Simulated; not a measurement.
# CsBr: the effect of functional

CsBr:

```
Cs Br
1.0
     4.35427    0.00000    0.00000
     0.00000    4.35427    0.00000
     0.00000    0.00000    4.35427
Cs Br
1 1
Direct
  0.00000 0.00000 0.00000
  0.50000 0.50000 0.50000
```

The cell comes from a database or a generator and needn't be the stable form of this composition.

The cell isn't the ideal one: volume scaled by 1.02.

Alike in all runs:

```yaml
Program: an electronic-structure code
Task: single point
Potentials_or_basis: all-electron LAPW, scalar-relativistic
Basis_error_allowed: 0.001 eV/atom
k_mesh: 6 × 6 × 6
Occupations: fermi-dirac, width 0.05 eV
Spin: no spin polarisation
```

| functional | cutoff | gap on the mesh (eV) | pressure (GPa) |
| --- | --- | --- | --- |
| LDA | 98 eV (chosen from the basis error) | 3.95 | -2.2 |
| PBEsol | 99 eV (chosen from the basis error) | ? | ? |
| r2SCAN | 99 eV (chosen from the basis error) | 5.10 | -0.3 |

Problem. What does the run with functional PBEsol give?

Solution. gap on the mesh 4.16 eV; pressure -1.0 GPa.

Caveats: spin-orbit coupling is left out, which moves the levels of the heavy elements.

A k mesh can miss the band edges.

Wall time of the runs with 2 atoms in the input: LDA single point, 4.6 s; PBEsol single point, 7.3 s; r2SCAN single point, 9.6 s. They ran on one thread of Intel Xeon at 2.7 GHz. The times give a sense of scale, and aren't a controlled comparison. The hosts were shared, and the program was a development build.
